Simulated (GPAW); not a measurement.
Crystal: MnI2.

```
I Mn
1.0
     4.16000    0.00000    0.00000
    -2.08000    3.60267    0.00000
     0.00000    0.00000    6.82000
I Mn
2 1
Direct
  0.66667 0.33333 0.75000
  0.33333 0.66667 0.25000
  0.00000 0.00000 0.00000
```

Program: GPAW 26.7.0. Alike in all runs: task band structure; spin collinear, ferromagnetic start; cell as given; cutoff (eV) 600; smearing fermi-dirac 0.05 eV.

Question: Order these runs on this cell by their pressure, lowest first.
A. level LDA; potentials or basis the program's PAW data sets (release 1.2.1) made for this functional, pw; k mesh 5 × 5 × 3; band points 100
B. level PBEsol+U; potentials or basis PAW data sets generated in the run's folder for this functional, pw; U Mn d U = 8 eV; k mesh 6 × 6 × 3; band points 60
C. level PBEsol+U; potentials or basis PAW data sets generated in the run's folder for this functional, pw; U Mn d U = 2 eV; k mesh 6 × 6 × 3; band points 60

Answer: A (-3.8 GPa), C (-1.6 GPa), B (0.1 GPa).

Caveats: this functional lacks dispersion, which binds the layers, so the pressure and a relaxed spacing across them are unreliable (some runs).

Not every run made on this cell is shown here.

Wall times with 3 atoms in the input: PBEsol+U band structure (2 runs), 3.9 to 4 min each on one thread of Arm Neoverse V1; LDA band structure, 4.3 min on one thread of Arm Neoverse V2. Each time covers all that its run computed. The hosts were shared, so the times are rough.
